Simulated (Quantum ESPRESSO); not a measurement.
## HfS under changes of volume

One of the cells (17.016 Å³/atom); the others are scaled copies at fixed shape and fractional positions:

```
Hf S
1.0
     3.38520    0.00000    0.00000
    -1.69260    2.93167    0.00000
     0.00000    0.00000    3.42924
Hf S
1 1
Direct
  0.00000 0.00000 0.00000
  0.66667 0.33333 0.50000
```

The cell comes from a database or a generator and needn't be the stable form of this composition.

* Program: Quantum ESPRESSO 7.5
* Functional: PBE
* Potentials or basis: SSSP 1.3 efficiency PBE
* Cutoff: 816 eV
* Density cutoff: 5987 eV
* k mesh: 9 × 9 × 8
* Occupations: fermi-dirac, width 0.05 eV
* Spin: no spin polarisation

| volume (Å³/atom) | energy over the lowest point (meV/atom) | pressure (GPa) |
| --- | --- | --- |
| 15.995 | ? | ? |
| 16.336 | 26.12 | 9.5 |
| 16.676 | 10.00 | 5.7 |
| 17.016 | 1.55 | 2.3 |
| 17.357 | 0.00 | -0.8 |
| 17.697 | 4.66 | -3.6 |
| 18.037 | 14.89 | -6.0 |

Task: What does the run at 15.995 Å³/atom give?

Result: Energy over the lowest point 50.78 meV/atom; pressure 13.8 GPa.

Worked out: A Birch-Murnaghan fit of order 3 (a polynomial in V^(-2/3)) to the other rows has its minimum at 17.27 Å³/atom with B0 = V·E''(V) = 152 GPa and B' = 4.4 at fixed shape and positions, which overstates the stiffness. It gives 50.87 meV/atom at 15.995 Å³/atom, against the run's 50.78, and -dE/dV = 13.8 GPa, against 13.8.

Energies are extrapolated to zero smearing.

Cost: 7 timed runs behind this (PBE single point; inputs of 2 atoms) needed 19 to 29 s of wall time each (median 20 s), on one thread of Arm Neoverse V2. Launch command: `OMP_NUM_THREADS=1 pw.x -in pw.in > pw.out`. The hosts were shared with other jobs, which can slow a run.
